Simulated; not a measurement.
# HgS (F-43m): a series of runs, part 2 of 2

The steps go on from the part before.

## Step 3: Relaxation of cell and atoms, PBEsol, target pressure 30 GPa, at which the enthalpy is minimised

Contents of input.yaml:

```yaml
crystal:
  lattice:
    - [0.0, 2.92585, 2.92585]
    - [2.92585, 0.0, 2.92585]
    - [2.92585, 2.92585, 0.0]
  atoms:
    - { symbol: Hg, position: [0.0, 0.0, 0.0] }
    - { symbol: S, position: [0.75, 0.75, 0.75] }
kpoints:
  mp_grid: { grid: [8, 8, 8] }
scf:
  occupations: { method: fermi_dirac, width: 0.05 }
hamiltonian:
  xc: pbesol
  pseudopotentials: { kind: all_electron, lapw: { basis_error: 0.001 } }
output:
  forces: true
  stress: true
relax:
  f_tol: 0.02
  max_steps: 60
  cell: { p_target: 30 }
```

Potentials or basis: all-electron LAPW, scalar-relativistic.

On the command line:

```console
> dft run input.yaml --threads 1 --pin off --max-ram 3072MiB --backend cpu --events-out ev --progress --plain --runs-dir out
```

Output:

```text
Warning: RAYON_NUM_THREADS=1 ignored (pool sized by the plan → 1); use --threads N
The last accepted step is kept in <dir> (removed where the run ends without a failure and the disk answers)
LAPW: plane waves up to 8.373 Å⁻¹, error target 1.0e-3 eV per atom; small_component_spin mean_spin; S in spheres of 1.059 Å, 14 of its electrons in bands, Dirac shells []; Hg in spheres of 1.399 Å, 44 of its electrons in bands, Dirac shells [] (how accurate: hamiltonian.pseudopotentials.lapw.basis_error, Limitations)
Engine: dft, aarch64-unknown-linux-gnu
Pseudopotentials: kind: all_electron
Pseudopotential: Hg, LAPW, valence charge 44, lapw/all_electron/scalar/gaussian/Hg, Koelling and Harmon's equation, gaussian nucleus
Pseudopotential: S, LAPW, valence charge 14, lapw/all_electron/scalar/gaussian/S, Koelling and Harmon's equation, gaussian nucleus
Functional definition: PBEsol
  exchange = pbesol_x
  correlation = pbesol_c
Crystal: 2 atoms, lattice volume = 50.094 Å³
Basis set: ecut = 267.1022714508079 eV, 531 PW (Γ), exchange–correlation at level 2
Bands: 35, of which v1, the nominal top of the filled ones, is band 29 counted from 1 (28 counted from 0)
Symmetry: 24 space group operations
Space group: F-43m (ITA 216), of the structure as read, at distance tolerance 3.7e-5 Å
k-points: 29 of 512 (time reversal used)
Non-local potential: Hg, projectors of the file, none
Non-local potential: S, projectors of the file, none
Initial density: superposition of atomic densities (chi_scale 0.1, normalization cell, long waves kept (reshape's long-wave potential 0.00 eV rms))
Initial wavefunctions: plane waves of lowest kinetic energy (no species holds an atomic orbital)
Functional: x = pbesol(κ = 0.804, μ = 0.12345679012345678), c = pbesol(β = 0.046)
iter 1 solved again at ethr=1.80e-3 eV; its pass at ethr=1.00e-1 eV (dr2=1.04e0 eV) is discarded
SCF iter   1: F=—  HF=-544530.749448 eV  |F-HF|=—  |Δ(HF+E_count)|=         —  Δρ=3.29e-2  dr2=1.04e0  ethr=1.80e-3  ⟨swp⟩=2.1  Hψ=6338  notcnv=0
preconditioner: auto → none  [insulator: Δε(μ)=0.844 eV  Ē_g=12.676 eV  σ=0.050 eV  W_gap=0.77  n_scr=14 (ndim 8)  ℏωp=22.3 eV  f_vac=0.296  D(μ)=0.07/eV (n_scr^D=0)  ε∞_Penn≈4.1]
iter 2 solved again at ethr=1.36e-4 eV; its pass at ethr=1.80e-3 eV (dr2=7.89e-2 eV) is discarded
SCF iter   2: F=—  HF=-544530.391625 eV  |F-HF|=—  |Δ(HF+E_count)|=   3.58e-1  Δρ=1.18e-2  dr2=7.89e-2  ethr=1.36e-4  ⟨swp⟩=2.0  Hψ=5155  notcnv=0
SCF iter   3: F=—  HF=-544530.317769 eV  |F-HF|=—  |Δ(HF+E_count)|=   7.39e-2  Δρ=5.15e-3  dr2=9.58e-3  ethr=1.36e-4  ⟨swp⟩=3.0  Hψ=3084  notcnv=0
SCF iter   4: F=—  HF=-544530.315389 eV  |F-HF|=—  |Δ(HF+E_count)|=         —  Δρ=9.95e-4  dr2=3.81e-4  ethr=1.65e-5  ⟨swp⟩=2.0  Hψ=2843  notcnv=0
the basis was enlarged: its passes take 99.7 KiB over the memory plan, 1 of 1 planned eigensolver slots
SCF iter   5: F=—  HF=-544530.314987 eV  |F-HF|=—  |Δ(HF+E_count)|=   4.02e-4  Δρ=1.67e-4  dr2=7.27e-6  ethr=6.57e-7  ⟨swp⟩=2.0  Hψ=2844  notcnv=0
SCF iter   6: F=—  HF=-544530.314989 eV  |F-HF|=—  |Δ(HF+E_count)|=   1.95e-6  Δρ=2.58e-5  dr2=2.61e-7  ethr=1.25e-8  ⟨swp⟩=3.0  Hψ=2902  notcnv=0
SCF iter   7: F=-544530.314989 eV  HF=-544530.314989 eV  |F-HF|=2.49e-8  |Δ(HF+E_count)|=   1.05e-7  Δρ=6.47e-6  dr2=1.39e-8  ethr=4.50e-10  ⟨swp⟩=3.0  Hψ=2973  notcnv=0
SCF 1 converged in 7 iterations: F = -544530.314989 eV  dr2 = 1.39e-8
relax step   1: F+E_penalty+E_count = -544530.31498921 eV  Δ(F+E_penalty+E_count) = +0.000e0 eV  max|allowed force component| = 2.128e-16 eV/Å  Δτ_max = 0.0000 Å  P = +0.801 GPa  Ω = 50.094 Å³  (7 SCF iters, accepted)
Crystal: 2 atoms, lattice volume = 43.119 Å³
Basis set: ecut = 295.18089264336305 eV, 531 PW (Γ), exchange–correlation at level 2
Initial density: handed on by an earlier stage of this run
Initial wavefunctions: those handed on with the density
iter 1 solved again at ethr=2.41e-6 eV; its pass at ethr=1.00e-1 eV (dr2=1.40e-3 eV) is discarded
[... 7 lines left out ...]
SCF iter   6: F=-544530.019733 eV  HF=-544530.019733 eV  |F-HF|=6.05e-9  |Δ(HF+E_count)|=   1.78e-7  Δρ=3.90e-6  dr2=4.95e-9  ethr=2.51e-10  ⟨swp⟩=3.0  Hψ=2975  notcnv=0
SCF 2 converged in 6 iterations: F = -544530.019733 eV  dr2 = 4.95e-9
relax step   2: F+E_penalty+E_count = -544530.01973280 eV  Δ(F+E_penalty+E_count) = +2.953e-1 eV  max|allowed force component| = 2.174e-16 eV/Å  Δτ_max = 0.0000 Å  P = +14.634 GPa  Ω = 43.119 Å³  (6 SCF iters, accepted)
Crystal: 2 atoms, lattice volume = 37.369 Å³
Basis set: ecut = 324.73345329144183 eV, 531 PW (Γ), exchange–correlation at level 2
iter 1 solved again at ethr=6.63e-6 eV; its pass at ethr=1.00e-1 eV (dr2=3.84e-3 eV) is discarded
SCF iter   1: F=—  HF=-544529.111273 eV  |F-HF|=—  |Δ(HF+E_count)|=         —  Δρ=2.62e-3  dr2=4.11e-3  ethr=6.63e-6  ⟨swp⟩=4.0  Hψ=5287  notcnv=0
preconditioner: auto → none  [insulator: Δε(μ)=0.826 eV  Ē_g=14.874 eV  σ=0.050 eV  W_gap=0.68  n_scr=14 (ndim 8)  ℏωp=25.8 eV  f_vac=0.211  D(μ)=0.05/eV (n_scr^D=0)  ε∞_Penn≈4.0]
iter 2 solved again at ethr=5.34e-7 eV; its pass at ethr=6.63e-6 eV (dr2=3.10e-4 eV) is discarded
[... 19 lines left out ...]
Crystal: 2 atoms, lattice volume = 39.047 Å³
Basis set: ecut = 315.36455563015534 eV, 531 PW (Γ), exchange–correlation at level 2
iter 1 solved again at ethr=1.32e-8 eV; its pass at ethr=1.00e-1 eV (dr2=7.68e-6 eV) is discarded
SCF iter   1: F=—  HF=-544529.468882 eV  |F-HF|=—  |Δ(HF+E_count)|=         —  Δρ=1.19e-4  dr2=9.21e-6  ethr=1.32e-8  ⟨swp⟩=5.0  Hψ=5293  notcnv=0
preconditioner: auto → none  [insulator: Δε(μ)=0.828 eV  Ē_g=14.593 eV  σ=0.050 eV  W_gap=0.69  n_scr=14 (ndim 8)  ℏωp=25.2 eV  f_vac=0.226  D(μ)=0.06/eV (n_scr^D=0)  ε∞_Penn≈4.0]
iter 2 solved again at ethr=1.08e-9 eV; its pass at ethr=1.32e-8 eV (dr2=6.25e-7 eV) is discarded
SCF iter   2: F=—  HF=-544529.468879 eV  |F-HF|=—  |Δ(HF+E_count)|=   3.42e-6  Δρ=3.10e-5  dr2=6.25e-7  ethr=1.08e-9  ⟨swp⟩=2.0  Hψ=4943  notcnv=0
SCF iter   3: F=-544529.468879 eV  HF=-544529.468879 eV  |F-HF|=2.15e-8  |Δ(HF+E_count)|=   1.82e-7  Δρ=1.36e-5  dr2=8.28e-8  ethr=1.08e-9  ⟨swp⟩=2.0  Hψ=2814  notcnv=0
SCF 5 converged in 3 iterations: F = -544529.468879 eV  dr2 = 8.28e-8
relax step   5: F+E_penalty+E_count = -544529.46887863 eV  Δ(F+E_penalty+E_count) = +4.536e-2 eV  max|allowed force component| = 2.822e-16 eV/Å  Δτ_max = 0.0000 Å  P = +29.975 GPa  Ω = 39.047 Å³  (3 SCF iters, accepted)
iter 1 solved again at ethr=1.42e-10 eV; its pass at ethr=1.00e-1 eV (dr2=8.25e-8 eV) is discarded
SCF iter   1: F=—  HF=-544529.468879 eV  |F-HF|=—  |Δ(HF+E_count)|=         —  Δρ=1.36e-5  dr2=8.27e-8  ethr=1.42e-10  ⟨swp⟩=4.1  Hψ=4961  notcnv=0
preconditioner: auto → none  [insulator: Δε(μ)=0.827 eV  Ē_g=14.593 eV  σ=0.050 eV  W_gap=0.69  n_scr=14 (ndim 8)  ℏωp=25.2 eV  f_vac=0.226  D(μ)=0.06/eV (n_scr^D=0)  ε∞_Penn≈4.0]
SCF iter   2: F=-544529.468879 eV  HF=-544529.468879 eV  |F-HF|=1.14e-8  |Δ(HF+E_count)|=   5.39e-8  Δρ=7.15e-6  dr2=2.55e-8  ethr=1.42e-10  ⟨swp⟩=2.4  Hψ=2828  notcnv=0
SCF 6 converged in 2 iterations: F = -544529.468879 eV  dr2 = 2.55e-8
relax step   6: F+E_penalty+E_count = -544529.46887866 eV  Δ(F+E_penalty+E_count) = -2.526e-8 eV  max|allowed force component| = 2.914e-16 eV/Å  Δτ_max = 0.0000 Å  P = +29.976 GPa  Ω = 39.047 Å³  stress off target by 2.39e-2 GPa  SCF on the basis re-selected at this cell (its energy is not comparable with the rows above)  (2 SCF iters)
basis re-selected at this cell: Δ(F+E_penalty+E_count) = -2.526e-8 eV, ΔP = +0.001 GPa vs the last step (what re-selecting the basis moved, after the strain that the cell walked since its last selection, with what the two solves' SCF thresholds leave and, on support functions, any second-order correction that the steps lacked; it is no measure of the basis error at this ecutwfc). This SCF's stress stands 2.39e-2 GPa from its target on what of the cell is left free (relax.cell.stress_tol is 5.00e-2 GPa) and its largest allowed force component is 2.91e-16 eV/Å (relax.f_tol is 2.00e-2 eV/Å): within both
SCF converged after 2 iterations
Free energy (F): -544529.468879 eV
Harris-Foulkes:  -544529.468879 eV  (|F-HF|=1.14e-8)
Internal energy: -544529.468435 eV  (E = F + TS)
E sigma→0 (E₀):  -544529.468657 eV
Entropy (-TS):   -0.000443 eV (-0.222 meV/atom)
Fermi energy:    15.357132 eV
--- Per-component energies (eV) ---
  E_band       = -5941.910466
  E_kinetic    = 621417.040198
  E_xc         = -10673.471079
  E_electrostatic = -1155273.037554  (all electrons and nuclei)
  E_smearing   = -0.000443  (= −TS)
  E_closure    = 0.000000  (closes the sum)
  E_atoms      = -544525.023000  (free atoms, spherical and without spin; not in F)
  Σ components = -544529.468879   (vs F -544529.468879, Δ=0.00e0)
  Basis errors (estimates in eV, not in F): energy 6.4e-4 per atom: plane waves 5.8e-4 (3.5e-4 summed), levels above the bands 2.8e-91, relativity 5.3e-8, radial functions 5.5e-5, core shells 2.7e-7; eigenvalues (radial functions only) 1.0e-6; not estimated: angular momenta, meshes, grids; target (lapw.basis_error) 1.0e-3; muffin-tin radii S 0.975 Å, Hg 1.287 Å
--- Forces (eV/Å), atoms counted from 1 ---
  atom   1  Hg     0.00000000    -0.00000000    -0.00000000
  atom   2  S     -0.00000000     0.00000000     0.00000000
  max |Σ_I F_I| component: 8.33e-17 eV/Å
--- Stress (GPa, compression-positive) ---
       29.976075      -0.000000      -0.000000
       -0.000000      29.976075      -0.000000
       -0.000000      -0.000000      29.976075
  P = ⅓ Tr σ = 29.9761 GPa (299.761 kbar)
--- Relaxed structure (5 steps of the walk, 5 accepted, 1 SCFs on fresh bases) ---
  F+E_penalty+E_count = -544529.46887866 eV   max|allowed force component| = 2.914e-16 eV/Å   (the final SCF, on the basis selected at the relaxed cell)
  cell:  # Å, volume = 39.0466 Å³
    - [2.3365508031151644e-33, 2.6926779108139947, 2.6926779108139947]
    - [2.6926779108139947, -3.157517315984678e-34, 2.6926779108139947]
    - [2.6926779108139947, 2.6926779108139947, -2.035439807905006e-33]
  atoms:
    - { symbol: Hg, position: [-2.194154341914576e-35, -5.265970420595002e-34, 2.6329852102975005e-34] }
    - { symbol: S, position: [0.75, 0.75, 0.75] }
```

It took 79 s on 1 thread of Arm Neoverse V1, shared host; peak memory 0.31 GiB.

What came out:

```yaml
Free_energy: -544529.4689 eV
Relaxed_volume: 19.52 Å³/atom
Relaxed_cell: a = 3.808 Å, b = 3.808 Å, c = 3.808 Å, α = 60.00°, β = 60.00°, γ = 60.00°
Space_group_after_relaxing_to_0.05_Å: F-43m (No. 216)
Energy_change_on_relaxing_the_enthalpy_is_what_falls: +423.1 meV/atom
Ionic_steps: 6
Pressure_after_relaxing: 30.0 GPa
```

The path:
```csv
step,energy change (eV),largest force (eV/Å),volume (Å³)
1,0.0000,0.0000,50.09
2,0.2953,0.0000,43.12
3,1.2052,0.0000,37.37
4,0.8008,0.0000,39.29
5,0.8461,0.0000,39.05
6,0.8461,0.0000,39.05
```

Final structure:
```
Hg S
1.0
     0.00000    2.69268    2.69268
     2.69268    0.00000    2.69268
     2.69268    2.69268    0.00000
Hg S
1 1
Direct
  0.00000 0.00000 0.00000
  0.75000 0.75000 0.75000
```

Caveat: the volume moved by over 15 %. Spin-orbit coupling is left out, which matters for the levels of Hg.
